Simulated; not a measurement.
## Comparing structures of MgO

Level of theory: DFT PBE, scalar-relativistic, plane waves, PAW. Settings: cutoff 420 eV, Γ-centred meshes no coarser than 0.19 Å⁻¹ for metals and 0.3 Å⁻¹ for insulators (2π included), Gaussian smearing.

These are static lattice energies at zero pressure. Only the structures computed here compete, so a lower one can exist.   Against the elements the lowest lies at -2.68 eV/atom.

5 of the 8 relaxed structures, chosen for unlike contacts. Contacts of a pair count up to 1.25 times its shortest distance.

```
cell     type or group                  contacts  shortest Mg–O (Å)  V (Å³/atom)  gap on mesh (eV)
   A              Cmcm   Mg: 8 Mg + 5 O; O: 5 Mg               2.05        12.20              2.98
   B         rock salt  Mg: 12 Mg + 6 O; O: 6 Mg               2.13         9.62              4.46
   C          wurtzite  Mg: 12 Mg + 4 O; O: 4 Mg               1.99        12.18              3.41
   D  tungsten carbide   Mg: 8 Mg + 6 O; O: 6 Mg               2.16        10.01              3.02
   E          P6_3/mmc  Mg: 12 Mg + 5 O; O: 5 Mg               2.03        11.37              3.28
```

Ewald sums with the formal charges Mg +2, O -2 on these cells give, over the lowest: E 0.00, C 0.00, B 0.04, A 0.34, D 0.76 eV/atom.

Does density functional theory give the same order, and if not, why?

It gives B (rock salt) 0, E (P6_3/mmc) 35, C (wurtzite) 68, A (Cmcm) 209, D (tungsten carbide) 338 meV/atom. Electrostatics alone would pick E (P6_3/mmc); the model leaves out short-range repulsion and covalency, which must decide here.

Time and hardware: 25 of the runs behind this (inputs of 2 to 16 atoms) needed 0.8 to 87 s of wall time each (median 8.1 s), on 1 to 8 threads of various AMD EPYC, Arm Neoverse and Intel Xeon processors (where recorded). Of these: PBE cell relaxation (22 runs, 2 to 16 atoms), 0.8 to 82 s each on 1 to 8 threads; PBE relaxation (2 atoms), 87 s on one thread. Each time covers all that its run computed. Some hosts were shared with other jobs. The program was a development build.
